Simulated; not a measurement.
Crystal: TaS2.

```xyz
6
Lattice="3.3385 0.0000 0.0000 -1.6693 2.8912 0.0000 0.0000 0.0000 12.5511" Properties=species:S:1:pos:R:3 pbc="T T T"
Ta    0.0000    0.0000    9.4133
Ta    0.0000    0.0000    3.1378
S     0.0000    1.9275    4.6874
S     1.6693    0.9637   10.9630
S     1.6693    0.9637    7.8637
S     0.0000    1.9275    1.5881
```

The cell is a database's computed one.

```yaml
Program: an electronic-structure code
Task: relaxation of cell and atoms
Functional: PBEsol
Dispersion: D4
Potentials_or_basis: built-in PAW
Cutoff: "420 eV (not typed: the program's choice for these potentials)"
k_mesh: 9 × 9 × 3
Occupations: fermi-dirac, width 0.05 eV
Spin: no spin polarisation
```

At the start: volume 20.19 Å³/atom.

Where does the relaxation end?

It ends after 7 steps and the volume is 17.92 Å³/atom (-11.2 %); space group P6_3/mmc (No. 194, to 0.05 Å).

The path:
```tsv
step	energy change (eV)	largest force (eV/Å)	volume (Å³)
1	0.0000	0.0622	121.15
2	-0.1019	0.0460	114.84
3	-0.1351	0.0413	111.03
4	-0.1511	0.0066	106.53
5	-0.1523	0.0214	107.55
6	-0.1524	0.0012	107.52
7	-0.1511	0.0009	107.52
```

Final structure:
```
Ta S
1.0
     3.27758    0.00000    0.00000
    -1.63879    2.83847    0.00000
     0.00000    0.00000   11.55759
Ta S
2 4
Direct
  0.00000 0.00000 0.75000
  0.00000 0.00000 0.25000
  0.33333 0.66667 0.38491
  0.66667 0.33333 0.88491
  0.66667 0.33333 0.61509
  0.33333 0.66667 0.11509
```

Caveat: the plane-wave basis is chosen anew once the cell has moved, so the energies of steps on either side of that aren't comparable; the PAW data sets come from PBE, with cores solved anew for the run's functional, which leaves a small shift of forces and pressure.

The PBEsol+D4 cell relaxation behind this (6 atoms in its input) took 87 s of wall time on 2 threads of Intel Xeon at 2.5 GHz (Skylake/Cascade Lake), with a peak memory of 0.46 GiB. The command was `dft run input.yaml --threads 2 --pin off --max-ram 5632MiB --backend cpu --events-out ev --progress --plain --runs-dir out`. The host was shared with other jobs. The program was a development build.
